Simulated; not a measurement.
# LaAgSO (P4/nmm): the band gap by level of theory

All numbers come from an electronic-structure code. Non-magnetic throughout; all numbers are computed.

LaAgSO (started from an entry of an open crystallographic database), relaxed with r2SCAN. Space group P4/nmm (No. 129), tetragonal; conventional cell a = 4.068 Å, c = 9.100 Å, 18.83 Å³ an atom. Around La lie 4 O at 2.38 Å; around Ag lie 4 S at 2.68 Å; around S lie 4 Ag at 2.68 Å; around O lie 4 La at 2.38 Å.

```cif
data_structure
_symmetry_space_group_name_H-M 'P4/nmm:1'
_symmetry_Int_Tables_number 129
_cell_length_a 4.0684
_cell_length_b 4.0684
_cell_length_c 9.1004
_cell_angle_alpha 90.000
_cell_angle_beta 90.000
_cell_angle_gamma 90.000
_cell_volume 150.63
loop_
_atom_site_label
_atom_site_type_symbol
_atom_site_symmetry_multiplicity
_atom_site_Wyckoff_symbol
_atom_site_fract_x
_atom_site_fract_y
_atom_site_fract_z
_atom_site_occupancy
La1 La 2 c 0.50000 0.00000 0.13536 1
Ag1 Ag 2 b 0.00000 0.00000 0.50000 1
S1 S 2 c 0.50000 0.00000 0.69196 1
O1 O 2 a 0.00000 0.00000 0.00000 1
```

Relaxed lattice by functional, symmetry kept:
```
functional  k mesh  a (Å)  c (Å)  volume (Å³/atom)
       PBE   6×6×4  4.089  9.103             19.02
    r2SCAN   6×6×4  4.068  9.100             18.83
```

On this one geometry the levels give:
```tsv
level	k mesh	gap (eV)	kind	edges	least direct gap (eV)
PBE	6×6×4	1.35	direct	Γ	1.35
PBE+SOC	6×6×4	1.33	direct	Γ	1.33
r2SCAN	6×6×4	1.77	direct	Γ	1.77
HSE06	4×4×2	2.38	direct	Γ	2.38
PBE0	4×4×2	3.08	direct	Γ	3.08
```
PBE: smearing of 0.02 eV; the others have fixed occupations.
Wave cutoffs: 420 eV, 500 eV (r2SCAN).

With HSE06 the gap is 2.38 eV and direct, at Γ. Spin-orbit coupling changes the PBE gap by -0.02 eV, to 1.33 eV.

r2SCAN covers 41 % of the step from PBE to HSE06. For gaps to 0.1 eV, spin-orbit coupling (up to 0.02 eV here) can be left out. All these functionals give a gap of the same kind, direct.

Only the levels marked +SOC include spin-orbit coupling.

The meshes of the hybrids are coarse, so their gaps aren't converged to the digits shown.

Timing: 7 timed runs behind this (inputs of 8 atoms) took 11 s to 1.8 min of wall time each (median 32 s), on 2 threads of AMD EPYC 7R13 (Zen 3), plus one NVIDIA H100 GPU for 3 of the runs. For example: PBE band structure, 11 s on 2 threads; r2SCAN single point, 14 s on 2 threads; PBE relaxation, 32 s on 2 threads; r2SCAN relaxation, 66 s on 2 threads; HSE06 single point, 98 s on one NVIDIA H100 GPU, with 2 threads; PBE0 single point, 1.8 min on one NVIDIA H100 GPU, with 2 threads. This isn't a like-for-like benchmark. The hosts were shared, so the times are rough. The program was a development build.
